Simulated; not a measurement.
# In2Au (Fm-3m): a series of runs

The runs below take In2Au through single point, with PBE.

All numbers are computed with an electronic-structure code; they aren't measurements. Logs are shortened: lines on timing, memory, paths and dates and some standing lists are left out, and cuts for length are marked.

## (1) Starting point

The structure is cubic, space group Fm-3m (No. 225). Conventional cell: a = 6.502 Å, b = 6.502 Å, c = 6.502 Å, α = 90.00°, β = 90.00°, γ = 90.00°. Au (site symmetry m-3m) is surrounded by 8 In at 2.82 Å. Around In (site symmetry -43m) lie 4 Au at 2.82 Å.

## (2) Single point, PBE

File input.yaml:

```yaml
crystal:
  lattice:
    - [0.0, 3.251, 3.251]
    - [3.251, 0.0, 3.251]
    - [3.251, 3.251, 0.0]
  atoms:
    - { symbol: Au, position: [0.0, 0.0, 0.0] }
    - { symbol: In, position: [0.75, 0.75, 0.75] }
    - { symbol: In, position: [0.25, 0.25, 0.25] }
hamiltonian:
  xc: pbe
  pseudopotentials: { kind: paw }
kpoints:
  mp_grid: { grid: [7, 7, 7] }
scf:
  occupations: { method: gaussian, width: 0.013 }
output:
  forces: true
  stress: true
  eigenvalues: true
```

Potentials or basis: built-in PAW.

On the command line:

```
dft run input.yaml --threads 2 --pin off --max-ram 5632MiB --backend cpu --events-out ev --progress --plain --runs-dir out
```

The log of the run:

```text
Warning: RAYON_NUM_THREADS=2 ignored (pool sized by the plan → 2); use --threads N
Engine: dft, aarch64-unknown-linux-gnu
Pseudopotentials: kind: paw
Pseudopotential: Au, paw, valence charge 19, recommended cutoff 420 eV (normal), Au.paw
Pseudopotential: In, paw, valence charge 13, recommended cutoff 420 eV (normal), In.paw
Functional definition: PBE
  parameter kappa = 0.804
  parameter beta = 0.06672455060314922
  exchange = pbe_x(kappa = kappa, mu = beta*pi^2/3)
  correlation = pbe_c(beta = beta)
Crystal: 3 atoms, lattice volume = 68.720 Å³
Basis set: ecut = 420 eV, 1363 PW (Γ), exchange–correlation on 64×64×64 points (8 copies of the dense FFT grid, shifted against one another)
Bands: 27, of which v1, the nominal top of the filled ones, is band 23 counted from 1 (22 counted from 0)
Symmetry: 48 space group operations
Space group: Fm-3m (ITA 225), of the structure as read, at distance tolerance 4.1e-5 Å
k-points: 20 of 343
Non-local potential: Au, projectors of the file, l = 0: 3, l = 1: 2, l = 2: 2, l = 3: 1
Non-local potential: In, projectors of the file, l = 0: 2, l = 1: 2, l = 2: 2, l = 3: 2
PAW form: soft (Blöchl's): semilocal exchange-correlation on the pseudo side does not see the compensation charge
PAW one-centre angular grid: Au, 590 points (default); XC on 64 Gauss nodes
PAW one-centre angular grid: In, 590 points (default); XC on 64 Gauss nodes
Initial density: superposition of atomic densities (neutral atoms: chi_scale 0, normalization atom), corrected by the library's trained network
Initial wavefunctions: pseudopotential atomic-orbital guess
Functional: x = pbe(κ = 0.804, μ = 0.2195149727645171), c = pbe(β = 0.06672455060314922)
SCF iter   1: F=—  HF=-24345.634663 eV  |F-HF|=—  |Δ(HF+E_count)|=         —  Δρ=1.20e-3  dr2=1.06e-3  ethr=1.77e-3  ⟨swp⟩=6.3  Hψ=2254  notcnv=0
preconditioner: auto → LDOS  [insulator: Δε(μ)=0.042 eV  Ē_g=13.941 eV  σ=0.013 eV  W_gap=0.64  n_scr=14 (ndim 8)  ℏωp=27.2 eV  f_vac=0.044  D(μ)=4.45/eV (n_scr^D=58)  ε∞_Penn≈4.8  β→1.0]
SCF iter   2: F=—  HF=-24345.635740 eV  |F-HF|=—  |Δ(HF+E_count)|=   1.08e-3  Δρ=6.64e-4  dr2=3.38e-4  ethr=2.35e-6  ⟨swp⟩=2.3  Hψ=1217  notcnv=0  defer=14
SCF iter   3: F=—  HF=-24345.635785 eV  |F-HF|=—  |Δ(HF+E_count)|=   4.49e-5  Δρ=4.04e-4  dr2=1.04e-4  ethr=7.51e-7  ⟨swp⟩=2.0  Hψ=934  notcnv=0  defer=14
SCF iter   4: F=—  HF=-24345.635753 eV  |F-HF|=—  |Δ(HF+E_count)|=   3.15e-5  Δρ=7.87e-5  dr2=6.26e-6  ethr=2.31e-7  ⟨swp⟩=2.0  Hψ=887  notcnv=0  defer=14
SCF iter   5: F=—  HF=-24345.635748 eV  |F-HF|=—  |Δ(HF+E_count)|=   4.91e-6  Δρ=2.76e-5  dr2=5.64e-7  ethr=1.39e-8  ⟨swp⟩=2.0  Hψ=690  notcnv=0  defer=14
SCF iter   6: F=—  HF=-24345.635749 eV  |F-HF|=—  |Δ(HF+E_count)|=   1.27e-7  Δρ=1.98e-5  dr2=3.91e-7  ethr=2.22e-10  ⟨swp⟩=6.5  Hψ=2345  notcnv=0
SCF iter   7: F=-24345.635748 eV  HF=-24345.635748 eV  |F-HF|=7.36e-9  |Δ(HF+E_count)|=   9.47e-8  Δρ=4.25e-6  dr2=1.41e-8  ethr=2.22e-10  ⟨swp⟩=3.0  Hψ=2211  notcnv=0
SCF 1 converged in 7 iterations: F = -24345.635748 eV  dr2 = 1.41e-8
SCF converged after 7 iterations
Free energy (F): -24345.635748 eV
Harris-Foulkes:  -24345.635748 eV  (|F-HF|=7.36e-9)
Internal energy: -24345.635355 eV  (E = F + TS)
E sigma→0 (E₀):  -24345.635552 eV
Entropy (-TS):   -0.000394 eV (-0.131 meV/atom)
Fermi energy:    13.057726 eV
--- Per-component energies (eV) ---
  E_band       = -349.232284
  E_kinetic    = 1091.940620
  E_local      = -4662.688058  (includes V_loc(G=0)·N_el)
  E_nonlocal   = 805.042641
  E_hartree    = 1929.452962
  E_xc         = -660.774011
  E_vxc        = -476.772934  (∫ρ·V_xc dr)
  E_paw        = -18014.629790  (= ΣΔE_a)
  E_vpaw       = -965.662190  (= ΣTr[D̂ρ^β])
  E_aug_tail   = 0.001469  (compensation charges beyond the density's cutoff)
  E_ewald      = -4833.981188
  E_smearing   = -0.000394  (= −TS)
  E_closure    = -0.000000  (closes the sum)
  Σ components = -24345.635748   (vs F -24345.635748, Δ=0.00e0)
--- Forces (eV/Å), atoms counted from 1 ---
  atom   1  Au    -0.00000000     0.00000000     0.00000000
  atom   2  In     0.00000000     0.00000000     0.00000000
  atom   3  In     0.00000000     0.00000000     0.00000000
  max |Σ_I F_I| component: 4.63e-17 eV/Å
--- Stress (GPa, compression-positive) ---
        5.595193       0.000000       0.000000
       -0.000000       5.595193      -0.000000
        0.000000      -0.000000       5.595193
  P = ⅓ Tr σ = 5.5952 GPa (55.952 kbar)
--- Band table (eV; the first three rows and the last of 20) ---
  k-point 0: bands = ["-93.4591", "-44.8797", "-44.8797", "-44.8797", "-1.9482", "-1.9482", "-1.7946", "-1.7946", "-1.7946", "-1.5176", "-1.5176", "-1.5176", "-1.3166", "-1.3166", "2.9721", "7.3298", "7.3298", "7.3298", "8.1885", "8.1885", "13.3255", "16.0966", "16.0966", "16.0966", "16.7499", "16.7499", "16.7499"]
  k-point 1: bands = ["-93.4591", "-44.8798", "-44.8797", "-44.8797", "-1.9179", "-1.9179", "-1.7943", "-1.7803", "-1.7803", "-1.5300", "-1.5300", "-1.5233", "-1.3501", "-1.3501", "3.2166", "7.1714", "7.3954", "7.3954", "8.1639", "8.1639", "12.6733", "14.4603", "15.2933", "15.2933", "16.9042", "17.2389", "17.2389"]
  k-point 2: bands = ["-93.4591", "-44.8799", "-44.8797", "-44.8797", "-1.8331", "-1.8331", "-1.7769", "-1.7402", "-1.7402", "-1.5660", "-1.5660", "-1.5551", "-1.4414", "-1.4414", "3.9139", "6.8493", "7.5254", "7.5254", "8.1383", "8.1383", "10.4224", "14.4319", "14.4319", "14.4622", "16.4821", "16.9816", "16.9816"]
  k-point 19: bands = ["-93.4591", "-44.8799", "-44.8799", "-44.8798", "-1.8016", "-1.7975", "-1.7879", "-1.7175", "-1.6453", "-1.6357", "-1.6026", "-1.5452", "-1.5104", "-1.4691", "6.2888", "6.5628", "7.4750", "7.7589", "7.9840", "8.3017", "8.9438", "9.3575", "11.2658", "15.5341", "17.5086", "18.1043", "19.3740"]
```

Wall time 1.6 s (2 threads of Arm Neoverse V1, shared host); peak memory 0.35 GiB.

Results:

```yaml
Free_energy: -24345.6357 eV
Pressure: 5.6 GPa
Band_gap_on_the_k_mesh: none (metal or under the smearing width)
```

Levels at points of the mesh, in eV from the Fermi level:
```tsv
k point	band 20	band 21	band 22	band 23	band 24	band 25
(0.00, 0.00, 0.00)	-4.87	0.27	3.04	3.04	3.04	3.69
```

Spin-orbit coupling is left out, which matters for the levels of Au.

## (3) Single point, PBE

Changes to input.yaml since step 2:

```diff
@@ -15,3 +15,3 @@
 scf:
-  occupations: { method: gaussian, width: 0.013 }
+  occupations: { method: gaussian, width: 0.014 }
 output:
@@ -20 +20,5 @@
   eigenvalues: true
+  write_density: true
+  write_potential: true
+  elf: true
+  volumetric_format: npy
```

Potentials or basis: built-in PAW.

On the command line:

```
dft run input.yaml --threads 2 --pin off --max-ram 5632MiB --backend cpu --events-out ev --progress --plain --runs-dir out
```

Wall time 2.2 s (2 threads of Arm Neoverse V1, shared host); peak memory 0.35 GiB.

The run converged. Its results:

| Item | Value |
| --- | --- |
| Free energy | -24345.6358 eV |
| Pressure | 5.6 GPa |
| Band gap on the k mesh | none (metal or under the smearing width) |

Levels at points of the mesh, in eV from the Fermi level:
```
           k point  band 20  band 21  band 22  band 23  band 24  band 25
(0.00, 0.00, 0.00)    -4.87     0.27     3.04     3.04     3.04     3.69
```
